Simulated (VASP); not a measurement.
**VASP 6.6.1 run: MgSe**

INCAR

```
EDIFF = 1E-7
LCHARG = .FALSE.
ENCUT = 520
ISMEAR = -1
LWAVE = .FALSE.
ISIF = 2
NELM = 58
LASPH = .TRUE.
SIGMA = 0.02
IBRION = -1
PREC = Accurate
NSW = 0
GGA = PE
LREAL = .FALSE.
NBANDS = 11
```

KPOINTS

```
KPOINTS created by Atomic Simulation Environment
0
Gamma
2 2 2
0 0 0
```

POSCAR

```
Mg Se
 1.0000000000000000
     0.0000000000000000    2.9735406499999999    2.9735406499999999
     3.0291458600999999    0.0000000000000000    2.9735406499999999
     3.0291458600999999    2.9735406499999999    0.0000000000000000
 Mg  Se
   1   1
Cartesian
  0.0000000000000000  0.0000000000000000  0.0000000000000000
  1.5145729300499999  1.4867703249999999  1.4867703249999999
```

The recommended PBE PAW datasets give the neutral cell 8 valence electrons.

Command

```
mpirun -np 1 vasp_std
```

Predict the outcome of this run.

It converged. Results: gap between bands v and c on the k mesh 2.45 eV; least direct gap on the k mesh 2.45 eV; pressure 3.2 GPa. Band v is the last that the valence electrons fill when counted band by band, and c is the next.

OSZICAR

```
N       E                     dE             d eps       ncg     rms          rms(c)
DAV:   1     0.263619061929E+02    0.26362E+02   -0.31510E+03    88   0.567E+02
DAV:   2    -0.531996833077E+01   -0.31682E+02   -0.30143E+02    97   0.864E+01
DAV:   3    -0.723963646403E+01   -0.19197E+01   -0.19168E+01   125   0.252E+01
DAV:   4    -0.725075100856E+01   -0.11115E-01   -0.11114E-01   100   0.211E+00
DAV:   5    -0.725084655788E+01   -0.95549E-04   -0.95549E-04   127   0.189E-01    0.336E+00
DAV:   6    -0.674246414586E+01    0.50838E+00   -0.98401E-01    88   0.359E+00    0.208E+00
DAV:   7    -0.667992937226E+01    0.62535E-01   -0.42863E-01   103   0.253E+00    0.118E+00
DAV:   8    -0.669376233969E+01   -0.13833E-01   -0.24119E-02   100   0.866E-01    0.317E-01
DAV:   9    -0.669372953105E+01    0.32809E-04   -0.40227E-04   114   0.106E-01    0.207E-01
DAV:  10    -0.669427295896E+01   -0.54343E-03   -0.11910E-03    94   0.162E-01    0.947E-02
DAV:  11    -0.669425536509E+01    0.17594E-04   -0.75420E-05   117   0.340E-02    0.291E-02
DAV:  12    -0.669426053530E+01   -0.51702E-05   -0.15074E-05   103   0.174E-02    0.763E-03
DAV:  13    -0.669426053025E+01    0.50517E-08   -0.22508E-07   103   0.263E-03
   1 F= -.66942605E+01 E0= -.66942605E+01  d E =-.121401E-10
```

These settings aren't sound, so the numbers aren't properties of the crystal.

On sound settings PBE gives a gap of 2.54 eV on its mesh and a pressure of 0.2 GPa for the intended cell.

The VASP run behind this (2 atoms in its input) took 6.4 s of wall time on one MPI rank of Intel Xeon Platinum 8488C. The host was shared with other jobs.
